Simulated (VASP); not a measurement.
The system is TlCl.

```
Tl Cl
1.0
     3.83400    0.00000    0.00000
     0.00000    3.83400    0.00000
     0.00000    0.00000    3.83400
Tl Cl
1 1
Cartesian
  0.0000 0.0000 0.0000
  1.9170 1.9170 1.9170
```

* Program: VASP 6.6.1
* Task: relaxation of cell and atoms
* Functional: B3LYP
* Potentials or basis: VASP PAW PBE potentials, release 64 (Tl_d, Cl)
* Cutoff: 600 eV
* k mesh: 4 × 4 × 4
* Occupations: fermi-dirac, width 0.05 eV
* Spin: no spin polarisation

At the start: pressure 3.0 GPa; volume 28.18 Å³/atom.

Problem. How do energy, volume and symmetry change on relaxing?

Solution. Over 4 steps the energy falls by 27.4 meV/atom and the volume is 31.49 Å³/atom (+11.8 %); space group Pm-3m (No. 221, to 0.05 Å).

The path:
```tsv
step	energy change (eV)	largest force (eV/Å)	pressure (GPa)	volume (Å³)
1	0.0000	0.0000	2.96	56.36
2	-0.0493	0.0000	0.81	60.72
3	-0.0546	0.0000	-0.11	63.33
4	-0.0547	0.0000	-0.04	62.99
```

Final structure:
```
Tl Cl
1.0
     3.97883    0.00000    0.00000
     0.00000    3.97883    0.00000
     0.00000    0.00000    3.97883
Tl Cl
1 1
Cartesian
  0.0000 0.0000 0.0000
  1.9894 1.9894 1.9894
```

Caveat: the PAW data sets were made with another functional, which shifts forces and pressure a little; the volume moved by +12 % from the deposited cell, more than functionals usually miss.

The B3LYP cell relaxation behind this (2 atoms in its input) needed 21 min of wall time on one MPI rank of Intel Xeon Platinum 8259CL (Skylake/Cascade Lake). The command was `mpirun -np 1 vasp_std > vasp.out`. The host was shared, so the time is rough.
